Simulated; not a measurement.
InRh under pressure

Method: DFT PBE, scalar-relativistic, plane waves, PAW. Run with 420 eV cutoff, 14×14×14 k-mesh, Gaussian smearing of 0.10 eV, no spin polarisation.

The relaxed crystal:

```yaml
crystal:
  lattice:
    - [3.23703, 0.00000, 0.00000]
    - [0.00000, 3.23703, 0.00000]
    - [0.00000, 0.00000, 3.23703]
  atoms:
    - { symbol: In, position: [0.50000, 0.50000, 0.50000] }
    - { symbol: Rh, position: [0.00000, 0.00000, 0.00000] }
```

Cell and atoms are relaxed at each pressure within the symmetry of the start, at zero temperature, so transitions that lower the symmetry aren't seen. The k-mesh given is that at zero pressure and may differ at others. a, b and c are the lengths of the cell vectors above.

```csv
P (GPa),V (Å³/atom),V/V0,a (Å),b (Å),c (Å)
-3,17.32,1.021,3.260,3.260,3.260
0,16.96,1.000,3.237,3.237,3.237
3,16.65,0.982,3.217,3.217,3.217
8,16.18,0.954,3.187,3.187,3.187
15,15.64,0.922,3.151,3.151,3.151
30,14.75,0.870,3.090,3.090,3.090
60,13.54,0.798,3.003,3.003,3.003
```

(1) What bulk modulus and pressure derivative fit these points?

## Answers

(1) A third-order Birch–Murnaghan fit gives B0 = 152 GPa and B0' = 5.0.

Cost: 7 of the runs behind this (inputs of 2 atoms) took 15 to 29 s of wall time each (median 16 s), on one thread of Arm Neoverse V2 (where recorded). Of these: PBE cell relaxation, 29 s. Some hosts were shared with other jobs. The program was a development build.
